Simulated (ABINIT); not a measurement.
# Sn2Ir (Fm-3m) in ABINIT: reference runs

Aim: a first look at Sn2Ir with PBE, on the cell as given and on a disturbed one.

Everything below comes from runs of ABINIT 10.8.3 (patched build). Logs are shortened: lines on timing, memory, paths and dates and some standing lists are left out, and cuts for length are marked. The log counts tension as positive stress, the text compression.

## (1) Starting point

It takes space group Fm-3m (No. 225, cubic). The conventional cell has a = 6.338 Å, b = 6.338 Å, c = 6.338 Å, α = 90.00°, β = 90.00°, γ = 90.00°. Ir (site symmetry m-3m) is surrounded by 8 Sn at 2.74 Å. Sn (site symmetry -43m) is surrounded by 4 Ir at 2.74 Å.

## (2) Single point, PBE

run.abi reads:

```
pp_dirpath "./"
pseudos "Ir.GGA_PBE-JTH.xml, Sn.GGA_PBE-JTH.xml"

structure "poscar:POSCAR"
natom 3

ecut 22.0
pawecutdg 44.0

kptopt 1
ngkpt 7 7 7
nshiftk 1
shiftk 0.0 0.0 0.0

ixc 11

nband 26
occopt 3
tsmear 0.05 eV

nstep 100
tolvrs 1.0e-9

iomode 3
prtwf 0
prteig 0
prtebands 0
enunit 2
prtden 1
prtvha 1
prtvclmb 1
prtpot 1
```

POSCAR reads:

```
Sn2Ir
1.0
    0.0000000000      3.1690000000      3.1690000000
    3.1690000000      0.0000000000      3.1690000000
    3.1690000000      3.1690000000      0.0000000000
Ir Sn
1 2
Direct
    0.0000000000      0.0000000000      0.0000000000  Ir
    0.7500000000      0.7500000000      0.7500000000  Sn
    0.2500000000      0.2500000000      0.2500000000  Sn
```

Potentials or basis: JTH PAW PBE v2.0.

On the command line:

```sh
$ abinit run.abi > log 2>&1
```

run.abo:

```text
.Version 10.8.3 of ABINIT
 Symmetries : space group Fm -3 m (#225); Bravais cF (face-center cubic)
================================================================================
 Values of the parameters that define the memory need of the present run
     intxc =       0    ionmov =       0      iscf =      17    lmnmax =      18
     lnmax =       6     mgfft =      36  mpssoang =       3    mqgrid =    3001
     natom =       3  nloc_mem =       2    nspden =       1   nspinor =       1
    nsppol =       1      nsym =      48    n1xccc =       1    ntypat =       2
    occopt =       3   xclevel =       2
       mpw =        2129          nfft =       46656          nkpt =          20
 PAW method is used; the additional fine FFT grid is defined by:
   mgfftf=        54    nfftf =    157464
================================================================================
================================================================================

--------------------------------------------------------------------------------
------------- Echo of variables that govern the present computation ------------
--------------------------------------------------------------------------------
 -outvars: echo values of preprocessed input variables --------
            acell      1.0000000000E+00  1.0000000000E+00  1.0000000000E+00 Bohr
              amu      1.92220000E+02  1.18710000E+02
             ecut      2.20000000E+01 Hartree
           enunit           2
              ixc          11
         kptrlatt        7    0    0      0    7    0      0    0    7
          kptrlen      5.92835421E+01
            natom           3
            nband          26
            ngfft          36      36      36
          ngfftdg          54      54      54
             nkpt          20
            nstep         100
             nsym          48
           ntypat           2
           occopt           3
        pawecutdg      4.40000000E+01 Hartree
         pawxcdev           0
        prtebands           0
           prteig           0
           prtpot           1
         prtvclmb           1
           prtvha           1
            prtwf           0
            rprim      0.0000000000E+00  5.9885420930E+00  5.9885420930E+00
                       5.9885420930E+00  0.0000000000E+00  5.9885420930E+00
                       5.9885420930E+00  5.9885420930E+00  0.0000000000E+00
          spgroup         225
           tolvrs      1.00000000E-09
           tsmear      1.83746611E-03 Hartree
            typat      1  2  2
           useylm           1
           xangst      0.0000000000E+00  0.0000000000E+00  0.0000000000E+00
                       4.7535000000E+00  4.7535000000E+00  4.7535000000E+00
                       1.5845000000E+00  1.5845000000E+00  1.5845000000E+00
            xcart      0.0000000000E+00  0.0000000000E+00  0.0000000000E+00
                       8.9828131395E+00  8.9828131395E+00  8.9828131395E+00
                       2.9942710465E+00  2.9942710465E+00  2.9942710465E+00
             xred      0.0000000000E+00  0.0000000000E+00  0.0000000000E+00
                       7.5000000000E-01  7.5000000000E-01  7.5000000000E-01
                       2.5000000000E-01  2.5000000000E-01  2.5000000000E-01
            znucl       77.00000   50.00000

================================================================================

 chkinp: Checking input parameters for consistency.

================================================================================
== DATASET  1 ==================================================================

--- !DatasetInfo
iteration_state: {dtset: 1, }
dimensions: {natom: 3, nkpt: 20, mband: 26, nsppol: 1, nspinor: 1, nspden: 1, mpw: 2129, }
cutoff_energies: {ecut:  22.0, pawecutdg:  44.0, }
electrons: {nelect:   4.30000000E+01, charge:   0.00000000E+00, occopt:   3.00000000E+00, tsmear:   1.83746611E-03, }
meta: {optdriver: 0, ionmov: 0, optcell: 0, iscf: 17, paral_kgb: 0, }
...

 Exchange-correlation functional for the present dataset will be:
  GGA: Perdew-Burke-Ernzerhof functional - ixc=11
  J.P.Perdew, K.Burke, M.Ernzerhof, PRL 77, 3865 (1996)

 Real(R)+Recip(G) space primitive vectors, cartesian coordinates (Bohr,Bohr^-1):
 R(1)=  0.0000000  5.9885421  5.9885421  G(1)= -0.0834928  0.0834928  0.0834928
 R(2)=  5.9885421  0.0000000  5.9885421  G(2)=  0.0834928 -0.0834928  0.0834928
 R(3)=  5.9885421  5.9885421  0.0000000  G(3)=  0.0834928  0.0834928 -0.0834928
 Unit cell volume ucvol=  4.2952982E+02 bohr^3
 Angles (23,13,12)=  6.00000000E+01  6.00000000E+01  6.00000000E+01 degrees

 Coarse grid specifications (used for wave-functions):

 getcut: wavevector=  0.0000  0.0000  0.0000  ngfft=  36  36  36
         ecut(hartree)=     22.000   => boxcut(ratio)=   2.01321

 Fine grid specifications (used for densities):

 getcut: wavevector=  0.0000  0.0000  0.0000  ngfft=  54  54  54
         ecut(hartree)=     44.000   => boxcut(ratio)=   2.13607

--- Pseudopotential description ------------------------------------------------
- pspini: atom type   1  psp file is ./Ir.GGA_PBE-JTH.xml
 Pseudopotential format is: paw10
 basis_size (lnmax)=  6 (lmn_size= 18), orbitals=   0   0   1   1   2   2
 Spheres core radius: rc_sph= 2.51065676
 Shapefunction is SIN type: shapef(r)=[sin(pi*r/rshp)/(pi*r/rshp)]**2
 Radius for shape functions =  2.20407242
 Compensation charge density is not taken into account in XC energy/potential

- pspini: atom type   2  psp file is ./Sn.GGA_PBE-JTH.xml
 Pseudopotential format is: paw10
 basis_size (lnmax)=  6 (lmn_size= 18), orbitals=   0   0   1   1   2   2
 Spheres core radius: rc_sph= 2.51086398
 Shapefunction is BESSEL type: shapef(r,l)=aa(1,l)*jl(q(1,l)*r)+aa(2,l)*jl(q(2,l)*r)
 Radius for shape functions =  1.40702157
 Compensation charge density is not taken into account in XC energy/potential

   3.71949779E+03                                ecore*ucvol(ha*bohr**3)
--------------------------------------------------------------------------------

[... 7 lines left out ...]

     iter   Etot(hartree)      deltaE(h)  residm     nres2
 ETOT  1  -214.44844644554    -2.144E+02 2.559E+00 1.245E+01
 ETOT  2  -216.51840542190    -2.070E+00 5.074E-02 6.671E+00
 ETOT  3  -216.50498130706     1.342E-02 2.131E-02 1.622E+00
 ETOT  4  -216.50478545488     1.959E-04 1.610E-02 8.195E-01
 ETOT  5  -216.50383324029     9.522E-04 1.439E-02 6.729E-02
 ETOT  6  -216.50385763717    -2.440E-05 5.416E-03 7.348E-03
 ETOT  7  -216.50393193954    -7.430E-05 4.011E-03 2.648E-03
 ETOT  8  -216.50393751419    -5.575E-06 2.148E-03 9.335E-05
 ETOT  9  -216.50394017729    -2.663E-06 1.751E-03 4.052E-05
 ETOT 10  -216.50394033656    -1.593E-07 9.239E-04 1.533E-06
 ETOT 11  -216.50394038371    -4.715E-08 8.494E-04 3.511E-07
 ETOT 12  -216.50394039363    -9.924E-09 1.146E-03 3.059E-07
 ETOT 13  -216.50394039541    -1.781E-09 5.814E-04 3.048E-09
 ETOT 14  -216.50394039607    -6.539E-10 1.303E-03 1.017E-08
 ETOT 15  -216.50394039621    -1.463E-10 6.512E-04 5.985E-09
 ETOT 16  -216.50394039627    -5.815E-11 1.355E-03 4.688E-09
 ETOT 17  -216.50394039642    -1.538E-10 6.417E-04 7.971E-08
 ETOT 18  -216.50394039630     1.197E-10 1.288E-03 1.167E-08
 ETOT 19  -216.50394039629     1.083E-11 5.688E-04 2.559E-09
 ETOT 20  -216.50394039629     4.064E-12 1.157E-03 2.757E-10

 At SCF step   20       nres2   =  2.76E-10 < tolvrs=  1.00E-09 =>converged.

 Cartesian components of stress tensor (hartree/bohr^3)
  sigma(1 1)= -1.78631671E-04  sigma(3 2)=  0.00000000E+00
  sigma(2 2)= -1.78631671E-04  sigma(3 1)=  0.00000000E+00
  sigma(3 3)= -1.78631671E-04  sigma(2 1)=  0.00000000E+00

--- !ResultsGS
iteration_state: {dtset: 1, }
comment   : Summary of ground state results
lattice_vectors:
- [  0.0000000,   5.9885421,   5.9885421, ]
- [  5.9885421,   0.0000000,   5.9885421, ]
- [  5.9885421,   5.9885421,   0.0000000, ]
lattice_lengths: [   8.46908,    8.46908,    8.46908, ]
lattice_angles: [ 60.000,  60.000,  60.000, ] # degrees, (23, 13, 12)
lattice_volume:   4.2952982E+02
convergence: {deltae:  4.064E-12, res2:  2.757E-10, residm:  1.157E-03, diffor: null, }
etotal    :  -2.16503940E+02
entropy   :   0.00000000E+00
fermie    :   3.22257653E-01
cartesian_stress_tensor: # hartree/bohr^3
- [ -1.78631671E-04,   0.00000000E+00,   0.00000000E+00, ]
- [  0.00000000E+00,  -1.78631671E-04,   0.00000000E+00, ]
- [  0.00000000E+00,   0.00000000E+00,  -1.78631671E-04, ]
pressure_GPa:   5.2555E+00
xred      :
- [  0.0000E+00,   0.0000E+00,   0.0000E+00, Ir]
- [  7.5000E-01,   7.5000E-01,   7.5000E-01, Sn]
- [  2.5000E-01,   2.5000E-01,   2.5000E-01, Sn]
cartesian_forces: # hartree/bohr
- [ -1.46364859E-30,   4.09821604E-31,   5.26913491E-31, ]
- [  1.87347019E-30,  -1.17091887E-31,  -1.40510264E-30, ]
- [ -4.09821604E-31,  -2.92729717E-31,   8.78189152E-31, ]
force_length_stats: {min:   1.01235400E-30, max:   2.34476321E-30, mean:   1.65526650E-30, }
...

 Integrated electronic density in atomic spheres:
 ------------------------------------------------
 Atom  Sphere_radius  Integrated_density
    1        2.51066         13.64007467
    2        2.51086         11.99684622
    3        2.51086         11.99684622

================================================================================

 ----iterations are completed or convergence reached----

 Mean square residual over all n,k,spin=   28.702E-07; max=  11.567E-04
 reduced coordinates (array xred) for    3 atoms
       0.000000000000      0.000000000000      0.000000000000
       0.750000000000      0.750000000000      0.750000000000
       0.250000000000      0.250000000000      0.250000000000
 rms dE/dt=  8.5017E-30; max dE/dt=  1.4725E-29; dE/dt below (all hartree)
    1       0.000000000000      0.000000000000      0.000000000000
    2       0.000000000000     -0.000000000000     -0.000000000000
    3       0.000000000000     -0.000000000000     -0.000000000000

 cartesian coordinates (angstrom) at end:
    1      0.00000000000000     0.00000000000000     0.00000000000000
    2      4.75350000000000     4.75350000000000     4.75350000000000
    3      1.58450000000000     1.58450000000000     1.58450000000000

 cartesian forces (hartree/bohr) at end:
    1     -0.00000000000000     0.00000000000000     0.00000000000000
    2      0.00000000000000    -0.00000000000000    -0.00000000000000
    3     -0.00000000000000    -0.00000000000000     0.00000000000000
 frms,max,avg= 1.0061276E-30 1.8734702E-30   0.000E+00  0.000E+00  0.000E+00 h/b

 cartesian forces (eV/Angstrom) at end:
    1     -0.00000000000000     0.00000000000000     0.00000000000000
    2      0.00000000000000    -0.00000000000000    -0.00000000000000
    3     -0.00000000000000    -0.00000000000000     0.00000000000000
 frms,max,avg= 5.1737159E-29 9.6337711E-29   0.000E+00  0.000E+00  0.000E+00 e/A
 length scales=  1.000000000000  1.000000000000  1.000000000000 bohr
              =  0.529177210544  0.529177210544  0.529177210544 angstroms
 Fermi (or HOMO) energy (hartree) =   0.32226   Average Vxc (hartree)=  -0.40771
 Eigenvalues (hartree) for nkpt=  20  k points:
 kpt#   1, nband= 26, wtk=  0.00292, kpt=  0.0000  0.0000  0.0000 (reduced coord)
  -1.46015   -1.46015   -1.46015   -0.46989   -0.46989   -0.46552   -0.46552   -0.46552
  -0.45969   -0.45969   -0.45969   -0.45480   -0.45480   -0.10237    0.16075    0.16075
   0.16075    0.24221    0.24355    0.24355    0.45544    0.45544    0.45544    0.46745
   0.46745    0.46745
      occupation numbers for kpt#   1
   2.00000    2.00000    2.00000    2.00000    2.00000    2.00000    2.00000    2.00000
   2.00000    2.00000    2.00000    2.00000    2.00000    2.00000    2.00000    2.00000
   2.00000    2.00000    2.00000    2.00000    0.00000    0.00000    0.00000    0.00000
   0.00000    0.00000
 prteigrs : prtvol=0 or 1, do not print more k-points.

 Fermi (or HOMO) energy (eV) =   8.76908   Average Vxc (eV)= -11.09443
 Eigenvalues (   eV  ) for nkpt=  20  k points:
 kpt#   1, nband= 26, wtk=  0.00292, kpt=  0.0000  0.0000  0.0000 (reduced coord)
 -39.73283  -39.73283  -39.73283  -12.78625  -12.78625  -12.66737  -12.66737  -12.66737
 -12.50885  -12.50885  -12.50885  -12.37570  -12.37570   -2.78551    4.37410    4.37410
   4.37410    6.59094    6.62723    6.62723   12.39312   12.39312   12.39312   12.72008
  12.72008   12.72008
 prteigrs : prtvol=0 or 1, do not print more k-points.

--- !EnergyTerms
iteration_state     : {dtset: 1, }
comment             : Components of total free energy in Hartree
kinetic             :  3.33054089566730E+01
hartree             :  6.15498908475335E+01
xc                  : -1.73612872596810E+01
Ewald energy        : -1.64049168578283E+02
psp_core            :  8.65946356570461E+00
local_psp           : -1.77394997799272E+02
PAW spherical_terms :  3.87870372310395E+01
internal            : -2.16503653036285E+02
'-kT*entropy'       : -2.85381527343199E-04
total_energy        : -2.16503938417813E+02
total_energy_eV     : -5.89137229206319E+03
...

--- !EnergyTermsDC
iteration_state     : {dtset: 1, }
comment             : '"Double-counting" decomposition of free energy'
band_energy         : -1.50138898177041E+01
Ewald energy        : -1.64049168578283E+02
psp_core            :  8.65946356570461E+00
xc_dc               : -6.53429102491517E+01
PAW spherical_terms :  1.92428500646715E+01
internal            : -2.16503655014763E+02
'-kT*entropy'       : -2.85381527343199E-04
total_energy_dc     : -2.16503940396290E+02
total_energy_dc_eV  : -5.89137234590029E+03
...

--- !EnergyTermsWithPAWCore
iteration_state     : {dtset: 1, }
comment             : 'Components of total free energy, including PAW core contributions'
Total energy        : -3.01825952188899E+04
Total energy DC     : -3.01825952208684E+04
Total energy (eV)   : -8.21310256407313E+05
Total energy DC (eV): -8.21310256461150E+05
...

 Cartesian components of stress tensor (hartree/bohr^3)
  sigma(1 1)= -1.78631671E-04  sigma(3 2)=  0.00000000E+00
  sigma(2 2)= -1.78631671E-04  sigma(3 1)=  0.00000000E+00
  sigma(3 3)= -1.78631671E-04  sigma(2 1)=  0.00000000E+00

-Cartesian components of stress tensor (GPa)         [Pressure=  5.2555E+00 GPa]
- sigma(1 1)= -5.25552519E+00  sigma(3 2)=  0.00000000E+00
- sigma(2 2)= -5.25552519E+00  sigma(3 1)=  0.00000000E+00
- sigma(3 3)= -5.25552519E+00  sigma(2 1)=  0.00000000E+00

== END DATASET(S) ==============================================================
================================================================================

 -outvars: echo values of variables after computation  --------
            acell      1.0000000000E+00  1.0000000000E+00  1.0000000000E+00 Bohr
           etotal     -2.1650394040E+02
            fcart     -1.4636485864E-30  4.0982160420E-31  5.2691349111E-31
                       1.8734701906E-30 -1.1709188691E-31 -1.4051026430E-30
                      -4.0982160420E-31 -2.9272971728E-31  8.7818915185E-31
            rprim      0.0000000000E+00  5.9885420930E+00  5.9885420930E+00
                       5.9885420930E+00  0.0000000000E+00  5.9885420930E+00
                       5.9885420930E+00  5.9885420930E+00  0.0000000000E+00
           strten     -1.7863167052E-04 -1.7863167052E-04 -1.7863167052E-04
                       0.0000000000E+00  0.0000000000E+00  0.0000000000E+00
           xangst      0.0000000000E+00  0.0000000000E+00  0.0000000000E+00
                       4.7535000000E+00  4.7535000000E+00  4.7535000000E+00
                       1.5845000000E+00  1.5845000000E+00  1.5845000000E+00
             xred      0.0000000000E+00  0.0000000000E+00  0.0000000000E+00
                       7.5000000000E-01  7.5000000000E-01  7.5000000000E-01
                       2.5000000000E-01  2.5000000000E-01  2.5000000000E-01
 Calculation completed.
```

Run time: 74 s. Hardware: 1 thread of Arm Neoverse V1, shared host; peak memory 0.17 GiB.

Results:

```yaml
Free_energy: -5891.3723 eV
Pressure: 5.3 GPa
Band_gap_on_the_k_mesh: none (metal or under the smearing width)
Valence_electrons_inside_the_program's_atomic_spheres: Ir 13.64; Sn 12.00
```

[end of part 1 of 2]
